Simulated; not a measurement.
Runs of the program on YSi2. Symmetry: P6/mmm, No. 191, hexagonal system. The conventional cell has a = 3.850 Å, b = 3.850 Å, c = 4.140 Å, α = 90.00°, β = 90.00°, γ = 120.00°. Y (site symmetry 6/mmm) is surrounded by 12 Si at 3.04 Å. Si (site symmetry -6m2) has 3 Si at 2.22 Å as nearest neighbours.

```csv
level,cutoff (eV),gap on the mesh (eV),pressure (GPa),relaxed volume (Å³/atom)
revPBE,420,none,0.0,(a)
LDA,420,none,0.0,(b)
BLYP,420,none,0.0,20.32
PBEsol,420,none,0.0,18.54
r2SCAN,500,none,0.0,19.04
PBE,420,none,0.0,19.17
RPBE,420,none,0.0,19.62
```

Alike in all rows: task relaxation of cell and atoms; potentials or basis built-in PAW; no spin polarisation; cell relaxed; k mesh 8 × 8 × 7; smearing fermi-dirac 0.05 eV.

Task: Estimate the missing entries.

Result: (a) 19.50; (b) 18.10.

Caveats: the plane-wave basis is chosen anew once the cell has moved, so the energies of steps on either side of that aren't comparable; the PAW data sets come from PBE, with cores solved anew for the run's functional, which leaves a small shift of forces and pressure (some runs).

A k mesh can miss the band edges, and the runs leave out spin-orbit coupling on Y.

A gap of «none» marks a metal or a gap under the smearing width.

Timing: 7 timed runs behind this (inputs of 3 atoms) needed 6.7 to 17 s of wall time each (median 9.9 s), on 2 threads of Arm Neoverse V1. Of these: LDA cell relaxation, 6.7 s; PBEsol cell relaxation, 9.9 s; PBE cell relaxation, 10 s; r2SCAN cell relaxation, 17 s. This isn't a like-for-like benchmark. The hosts were shared, and the program was a development build.
